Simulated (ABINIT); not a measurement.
# BaO (Fm-3m) in ABINIT: settings compared

The runs below take BaO through band structure, with PBE, LDA, PBEsol, r2SCAN.

Program: ABINIT 10.8.3 (patched build). These are calculated values, not measurements. Logs are shortened: lines on timing, memory, paths and dates and some standing lists are left out, and cuts for length are marked. The log counts tension as positive stress, the text compression.

**1. The crystal as given**

Symmetry: Fm-3m, No. 225, cubic system. Conventional cell: a = 5.500 Å, b = 5.500 Å, c = 5.500 Å, α = 90.00°, β = 90.00°, γ = 90.00°. Ba (site symmetry m-3m) is surrounded by 6 O at 2.75 Å. O (site symmetry m-3m) is surrounded by 6 Ba at 2.75 Å.

**2. Band structure, PBE**

run.abi

```
ndtset 2

pp_dirpath "./"
pseudos "Ba.GGA_PBE-JTH.xml, O.GGA_PBE-JTH.xml"

acell 3*1.0 Angstrom
rprim
     0.0000000000     2.7500000000     2.7500000000
     2.7500000000     0.0000000000     2.7500000000
     2.7500000000     2.7500000000     0.0000000000
ntypat 2
znucl 56 8
natom 2
typat 1 2
xred
     0.0000000000     0.0000000000     0.0000000000
     0.5000000000     0.5000000000     0.5000000000

ecut 23.0
pawecutdg 45.0
pawxcdev 0

ixc 11

occopt 3
tsmear 0.05 eV

nstep 100

iomode 3
prtwf 0
prteig 0
prtebands 0
prtden1 1

kptopt1 1
ngkpt1 8 8 8
nshiftk1 1
shiftk1 0.0 0.0 0.0
nband1 12
tolvrs1 1.0e-9

iscf2 -2
getden2 1
nband2 18
nbdbuf2 4
tolwfr2 1.0e-11
kptopt2 -9
ndivsm2 6
prteig2 1
kptbounds2
     0.0000000000     0.0000000000     0.0000000000
     0.5000000000     0.0000000000     0.5000000000
     0.5000000000     0.2500000000     0.7500000000
     0.3750000000     0.3750000000     0.7500000000
     0.0000000000     0.0000000000     0.0000000000
     0.5000000000     0.5000000000     0.5000000000
     0.6250000000     0.2500000000     0.6250000000
     0.5000000000     0.2500000000     0.7500000000
     0.5000000000     0.5000000000     0.5000000000
     0.3750000000     0.3750000000     0.7500000000
```

Potentials or basis: JTH PAW PBE v2.0.

Launch:

```console
$ abinit run.abi > log 2>&1
```

run.abo:

```text
.Version 10.8.3 of ABINIT
 DATASET    1 : space group Fm -3 m (#225); Bravais cF (face-center cubic)
================================================================================
 Values of the parameters that define the memory need for DATASET  1.
     intxc =       0    ionmov =       0      iscf =      17    lmnmax =      18
     lnmax =       6     mgfft =      32  mpssoang =       3    mqgrid =    3001
     natom =       2  nloc_mem =       2    nspden =       1   nspinor =       1
    nsppol =       1      nsym =      48    n1xccc =       1    ntypat =       2
    occopt =       3   xclevel =       2
       mpw =        1490          nfft =       32768          nkpt =          29
 PAW method is used; the additional fine FFT grid is defined by:
   mgfftf=        48    nfftf =    110592
================================================================================
================================================================================

 DATASET    2 : space group Fm -3 m (#225); Bravais cF (face-center cubic)
================================================================================
 Values of the parameters that define the memory need for DATASET  2.
     intxc =       0    ionmov =       0      iscf =      -2    lmnmax =      18
     lnmax =       6     mgfft =      32  mpssoang =       3    mqgrid =    3001
     natom =       2  nloc_mem =       2    nspden =       1   nspinor =       1
    nsppol =       1      nsym =      48    n1xccc =       1    ntypat =       2
    occopt =       3   xclevel =       2
       mpw =        1496          nfft =       32768          nkpt =         103
 PAW method is used; the additional fine FFT grid is defined by:
   mgfftf=        48    nfftf =    110592
================================================================================
================================================================================

--------------------------------------------------------------------------------
------------- Echo of variables that govern the present computation ------------
--------------------------------------------------------------------------------
 -outvars: echo values of preprocessed input variables --------
            acell      1.8897261259E+00  1.8897261259E+00  1.8897261259E+00 Bohr
              amu      1.37327000E+02  1.59994000E+01
             ecut      2.30000000E+01 Hartree
           getden1          0
           getden2          1
             iscf1         17
             iscf2         -2
                       outvar_i_n : Printing only first  50 k-points.
              ixc          11
           jdtset        1    2
                       outvar_i_n : Printing only first  50 k-points.
           kptopt1          1
           kptopt2         -9
         kptrlatt        8    0    0      0    8    0      0    0    8
          kptrlen1     5.87944790E+01
          kptrlen2     3.00000000E+01
            natom           2
            nband1         12
            nband2         18
           nbdbuf1          0
           nbdbuf2          4
           ndtset           2
           ndivsm1          0
           ndivsm2          6
            ngfft          32      32      32
          ngfftdg          48      48      48
             nkpt1         29
             nkpt2        103
            nstep         100
             nsym          48
           ntypat           2
           occopt           3
        pawecutdg      4.50000000E+01 Hartree
         pawxcdev           0
        prtebands           0
           prteig1          0
           prteig2          1
            prtwf           0
            rprim      0.0000000000E+00  2.7500000000E+00  2.7500000000E+00
                       2.7500000000E+00  0.0000000000E+00  2.7500000000E+00
                       2.7500000000E+00  2.7500000000E+00  0.0000000000E+00
           shiftk1     0.00000000E+00  0.00000000E+00  0.00000000E+00
           shiftk2     5.00000000E-01  5.00000000E-01  5.00000000E-01
          spgroup         225
           tolvrs1     1.00000000E-09
           tolvrs2     0.00000000E+00
           tolwfr1     0.00000000E+00
           tolwfr2     1.00000000E-11
           tsmear      1.83746611E-03 Hartree
            typat      1  2
           useylm           1
                       outvars : Printing only first  50 k-points.
           xangst      0.0000000000E+00  0.0000000000E+00  0.0000000000E+00
                       2.7500000000E+00  2.7500000000E+00  2.7500000000E+00
[... 251 lines left out ...]
 Non-SCF case, kpt    1 (  0.00000  0.00000  0.00000), residuals and eigenvalues=
  1.53E-12  7.25E-12  2.59E-12  3.58E-12  1.38E-12  4.12E-12  3.71E-12  8.45E-12
  7.58E-12  1.12E-12  2.16E-12  2.25E-12  2.39E-12  8.55E-12  5.16E-13  4.44E-11
  5.00E-10  3.00E-08
 -8.5691E-01 -4.5902E-01 -2.8601E-01 -2.8601E-01 -2.8601E-01  8.0141E-02
  8.0141E-02  8.0141E-02  2.2891E-01  2.6721E-01  2.6721E-01  2.6721E-01
  3.5244E-01  3.5244E-01  4.5759E-01  7.9241E-01  7.9241E-01  7.9241E-01
 Non-SCF case, kpt    2 (  0.02941  0.00000  0.02941), residuals and eigenvalues=
  3.14E-12  3.80E-12  9.51E-13  1.22E-12  1.60E-12  9.19E-12  9.18E-12  3.91E-12
  2.04E-12  4.35E-12  1.71E-12  5.55E-12  8.93E-13  6.56E-12  8.13E-13  3.03E-09
  3.97E-09  2.55E-08
[... 696 lines left out ...]
 Non-SCF case, kpt  102 (  0.38750  0.38750  0.72500), residuals and eigenvalues=
  5.57E-12  2.70E-12  4.59E-12  4.54E-12  5.46E-12  6.29E-12  6.72E-13  1.19E-12
  1.34E-12  1.33E-12  6.19E-12  8.50E-12  9.18E-12  2.65E-12  1.58E-10  3.02E-08
  1.78E-09  1.21E-05
 -8.4408E-01 -4.7571E-01 -3.3220E-01 -3.0282E-01 -3.0128E-01  5.4758E-02
  6.2243E-02  8.7169E-02  2.2983E-01  3.2897E-01  3.6191E-01  4.0651E-01
  4.5306E-01  5.2666E-01  5.8957E-01  6.6603E-01  6.6740E-01  7.4433E-01
 Non-SCF case, kpt  103 (  0.37500  0.37500  0.75000), residuals and eigenvalues=
  3.09E-12  5.31E-12  3.29E-12  1.46E-12  1.08E-12  3.15E-12  2.61E-12  3.62E-12
  5.97E-12  6.85E-13  5.23E-12  6.14E-12  5.88E-12  7.40E-12  3.41E-11  1.45E-08
  3.52E-08  1.18E-06
 -8.4394E-01 -4.7437E-01 -3.3465E-01 -3.0385E-01 -3.0252E-01  5.8929E-02
  6.5756E-02  8.9411E-02  2.1980E-01  3.3796E-01  3.5611E-01  4.1475E-01
  4.4929E-01  5.3025E-01  5.8346E-01  6.6628E-01  6.6658E-01  7.3324E-01

--- !ResultsGS
iteration_state: {dtset: 2, }
comment   : Summary of ground state results
lattice_vectors:
- [  0.0000000,   5.1967468,   5.1967468, ]
- [  5.1967468,   0.0000000,   5.1967468, ]
- [  5.1967468,   5.1967468,   0.0000000, ]
lattice_lengths: [   7.34931,    7.34931,    7.34931, ]
lattice_angles: [ 60.000,  60.000,  60.000, ] # degrees, (23, 13, 12)
lattice_volume:   2.8068854E+02
convergence: {deltae:  0.000E+00, res2:  0.000E+00, residm:  9.992E-12, diffor:  0.000E+00, }
etotal    :  -4.20812381E+01
entropy   :   0.00000000E+00
fermie    :   1.31102406E-01
cartesian_stress_tensor: null
pressure_GPa: null
xred      :
- [  0.0000E+00,   0.0000E+00,   0.0000E+00, Ba]
- [  5.0000E-01,   5.0000E-01,   5.0000E-01,  O]
cartesian_forces: null
force_length_stats: {min: null, max: null, mean: null, }
...

 Integrated electronic density in atomic spheres:
 ------------------------------------------------
 Atom  Sphere_radius  Integrated_density
    1        2.31519          6.54198332
    2        1.41465          4.50850545

================================================================================

 ----iterations are completed or convergence reached----

 Mean square residual over all n,k,spin=   35.961E-13; max=  99.920E-13
 reduced coordinates (array xred) for    2 atoms
       0.000000000000      0.000000000000      0.000000000000
       0.500000000000      0.500000000000      0.500000000000

 cartesian coordinates (angstrom) at end:
    1      0.00000000000000     0.00000000000000     0.00000000000000
    2      2.75000000000000     2.75000000000000     2.75000000000000
 length scales=  1.889726125908  1.889726125908  1.889726125908 bohr
              =  1.000000000000  1.000000000000  1.000000000000 angstroms
 Eigenvalues (hartree) for nkpt= 103  k points:
 kpt#   1, nband= 18, wtk=  1.00000, kpt=  0.0000  0.0000  0.0000 (reduced coord)
  -0.85691   -0.45902   -0.28601   -0.28601   -0.28601    0.08014    0.08014    0.08014
   0.22891    0.26721    0.26721    0.26721    0.35244    0.35244    0.45759    0.79241
   0.79241    0.79241
 kpt#   2, nband= 18, wtk=  1.00000, kpt=  0.0294  0.0000  0.0294 (reduced coord)
  -0.85680   -0.45935   -0.28622   -0.28622   -0.28583    0.07806    0.08007    0.08007
   0.23083    0.26551    0.26859    0.26859    0.35289    0.35433    0.46048    0.79116
   0.79214    0.79214
 kpt#   3, nband= 18, wtk=  1.00000, kpt=  0.0588  0.0000  0.0588 (reduced coord)
  -0.85647   -0.46028   -0.28683   -0.28683   -0.28534    0.07246    0.07987    0.07987
   0.23607    0.26071    0.27269    0.27269    0.35424    0.35988    0.46883    0.78769
   0.79127    0.79127
 kpt#   4, nband= 18, wtk=  1.00000, kpt=  0.0882  0.0000  0.0882 (reduced coord)
  -0.85594   -0.46170   -0.28783   -0.28783   -0.28481    0.06482    0.07962    0.07962
   0.24343    0.25355    0.27936    0.27936    0.35648    0.36862    0.48191    0.78277
   0.78954    0.78955
 kpt#   5, nband= 18, wtk=  1.00000, kpt=  0.1176  0.0000  0.1176 (reduced coord)
[... 381 lines left out ...]
   0.25185    0.31510    0.37763    0.38887    0.46262    0.52546    0.57290    0.64687
   0.67478    0.74706
 kpt# 101, nband= 18, wtk=  1.00000, kpt=  0.4000  0.4000  0.7000 (reduced coord)
  -0.84434   -0.47735   -0.32835   -0.30158   -0.29984    0.05036    0.05853    0.08257
   0.24069    0.32107    0.36914    0.39749    0.45770    0.52553    0.58406    0.65900
   0.67108    0.76572
 kpt# 102, nband= 18, wtk=  1.00000, kpt=  0.3875  0.3875  0.7250 (reduced coord)
  -0.84408   -0.47571   -0.33220   -0.30282   -0.30128    0.05476    0.06224    0.08717
   0.22983    0.32897    0.36191    0.40651    0.45306    0.52666    0.58957    0.66603
   0.66740    0.74433
 kpt# 103, nband= 18, wtk=  1.00000, kpt=  0.3750  0.3750  0.7500 (reduced coord)
  -0.84394   -0.47437   -0.33465   -0.30385   -0.30252    0.05893    0.06576    0.08941
   0.21980    0.33796    0.35611    0.41475    0.44929    0.53025    0.58346    0.66628
   0.66658    0.73324

== END DATASET(S) ==============================================================
================================================================================

 -outvars: echo values of variables after computation  --------
            acell      1.8897261259E+00  1.8897261259E+00  1.8897261259E+00 Bohr
           etotal1    -4.2081238073E+01
            fcart1    -0.0000000000E+00 -0.0000000000E+00 -0.0000000000E+00
                      -0.0000000000E+00 -0.0000000000E+00 -0.0000000000E+00
            rprim      0.0000000000E+00  2.7500000000E+00  2.7500000000E+00
                       2.7500000000E+00  0.0000000000E+00  2.7500000000E+00
                       2.7500000000E+00  2.7500000000E+00  0.0000000000E+00
           strten1    -1.4972849551E-04 -1.4972849551E-04 -1.4972849551E-04
                       0.0000000000E+00  0.0000000000E+00  0.0000000000E+00
           xangst      0.0000000000E+00  0.0000000000E+00  0.0000000000E+00
                       2.7500000000E+00  2.7500000000E+00  2.7500000000E+00
             xred      0.0000000000E+00  0.0000000000E+00  0.0000000000E+00
                       5.0000000000E-01  5.0000000000E-01  5.0000000000E-01
 Calculation completed.
```

Wall time 50 s (1 thread of Arm Neoverse V1, shared host); peak memory 0.14 GiB.

What came out:

- Free energy: -1145.0888 eV
- Pressure: 4.4 GPa
- Band gap on the k mesh: 1.92 eV, direct
- Band gap along the path: 1.92 eV, direct
- Valence electrons inside the program's atomic spheres: Ba 6.54; O 4.51

Levels at the corners of the path, in eV from the valence-band top:
| point | band 6 | band 7 | band 8 | band 9 | band 10 | band 11 |
| --- | --- | --- | --- | --- | --- | --- |
| Γ | -0.41 | -0.41 | -0.41 | 3.64 | 4.68 | 4.68 |
| X | -0.19 | -0.19 | 0.00 | 1.92 | 6.07 | 9.00 |
| W | -1.41 | -0.22 | -0.22 | 4.61 | 4.61 | 6.94 |
| K | -0.98 | -0.80 | -0.15 | 3.39 | 6.61 | 7.10 |
| Γ | -0.41 | -0.41 | -0.41 | 3.64 | 4.68 | 4.68 |
| L | -2.07 | -1.57 | -1.57 | 4.96 | 7.23 | 7.23 |
| U | -0.98 | -0.80 | -0.15 | 3.39 | 6.61 | 7.10 |
| W | -1.41 | -0.22 | -0.22 | 4.61 | 4.61 | 6.94 |
| L | -2.07 | -1.57 | -1.57 | 4.96 | 7.23 | 7.23 |
| K | -0.98 | -0.80 | -0.15 | 3.39 | 6.61 | 7.10 |

Caveat: this set's barium file shifts pressures by 1.5 GPa and gaps by 0.1 eV against other sets; spin-orbit coupling is left out, which moves the levels of the heavy elements.

**3. Band structure, LDA**

run.abi: that of step 2 with these lines changed.

```diff
@@ -3,3 +3,3 @@
 pp_dirpath "./"
-pseudos "Ba.GGA_PBE-JTH.xml, O.GGA_PBE-JTH.xml"
+pseudos "Ba.LDA_PW-JTH.xml, O.LDA_PW-JTH.xml"
 
@@ -20,5 +20,4 @@
 pawecutdg 45.0
-pawxcdev 0
 
-ixc 11
+ixc 7
```

Potentials or basis: JTH PAW LDA v2.0.

Launch:

```console
$ abinit run.abi > log 2>&1
```

Wall time 46 s (1 thread of Arm Neoverse V1, shared host); peak memory 0.13 GiB.

The run converged. Its results:

```yaml
Free_energy: -1149.3452 eV
Pressure: -1.5 GPa
Band_gap_on_the_k_mesh: 1.78 eV, direct
Band_gap_along_the_path: 1.78 eV, direct
Valence_electrons_inside_the_program's_atomic_spheres: Ba 6.53; O 4.48
```

Levels at the corners of the path, in eV from the valence-band top:
| point | band 5 | band 6 | band 7 | band 8 | band 9 | band 10 | band 11 | band 12 |
| --- | --- | --- | --- | --- | --- | --- | --- | --- |
| Γ | -10.23 | -0.42 | -0.42 | -0.42 | 3.41 | 4.62 | 4.62 | 4.62 |
| X | -10.87 | -0.20 | -0.20 | 0.00 | 1.78 | 6.05 | 9.05 | 9.25 |
| W | -10.29 | -1.45 | -0.23 | -0.23 | 4.50 | 4.50 | 6.95 | 9.93 |
| K | -10.70 | -1.02 | -0.81 | -0.16 | 3.28 | 6.51 | 7.11 | 8.74 |
| Γ | -10.23 | -0.42 | -0.42 | -0.42 | 3.41 | 4.62 | 4.62 | 4.62 |
| L | -10.36 | -2.15 | -1.60 | -1.60 | 4.87 | 7.22 | 7.22 | 8.03 |
| U | -10.70 | -1.02 | -0.81 | -0.16 | 3.28 | 6.51 | 7.11 | 8.74 |
| W | -10.29 | -1.45 | -0.23 | -0.23 | 4.50 | 4.50 | 6.95 | 9.93 |
| L | -10.36 | -2.15 | -1.60 | -1.60 | 4.87 | 7.22 | 7.22 | 8.03 |
| K | -10.70 | -1.02 | -0.81 | -0.16 | 3.28 | 6.51 | 7.11 | 8.74 |

Caveat: this set's barium file shifts pressures by 1.5 GPa and gaps by 0.1 eV against other sets; spin-orbit coupling is left out, which moves the levels of the heavy elements.

[end of part 1 of 2]
